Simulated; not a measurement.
The system is LaMg.

```
La Mg
1.0
     3.96500    0.00000    0.00000
     0.00000    3.96500    0.00000
     0.00000    0.00000    3.96500
La Mg
1 1
Direct
  0.50000 0.50000 0.50000
  0.00000 0.00000 0.00000
```

```yaml
Program: an electronic-structure code
Task: relaxation of cell and atoms
Functional: PBEsol
Potentials_or_basis: built-in PAW
Cutoff: "420 eV (not typed: the program's choice for these potentials)"
k_mesh: 7 × 7 × 7
Occupations: fermi-dirac, width 0.05 eV
Spin: no spin polarisation
```

At the start: volume 31.17 Å³/atom.

**Question.** How do energy, volume and symmetry change on relaxing?

**Answer.** It ends after 4 steps and the volume is 30.04 Å³/atom (-3.6 %); space group Pm-3m (No. 221, to 0.05 Å).

Step by step:
```csv
step,energy change (eV),largest force (eV/Å),volume (Å³)
1,0.0000,0.0000,62.33
2,-0.0087,0.0000,60.45
3,-0.0089,0.0000,60.09
4,-0.0089,0.0000,60.09
```

Final structure:
```
La Mg
1.0
     3.91675    0.00000    0.00000
     0.00000    3.91675    0.00000
     0.00000    0.00000    3.91675
La Mg
1 1
Direct
  0.50000 0.50000 0.50000
  0.00000 0.00000 0.00000
```

Caveat: the plane-wave basis is chosen anew once the cell has moved, so the energies of steps on either side of that aren't comparable; the PAW data sets come from PBE, with cores solved anew for the run's functional, which leaves a small shift of forces and pressure.

The PBEsol cell relaxation behind this (2 atoms in its input) took 3.5 s of wall time on 2 threads of Arm Neoverse V1, with a peak memory of 0.32 GiB. Launch command: `dft run input.yaml --threads 2 --pin off --max-ram 5632MiB --backend cpu --events-out ev --progress --plain --runs-dir out`. The host was shared, and the program was a development build.
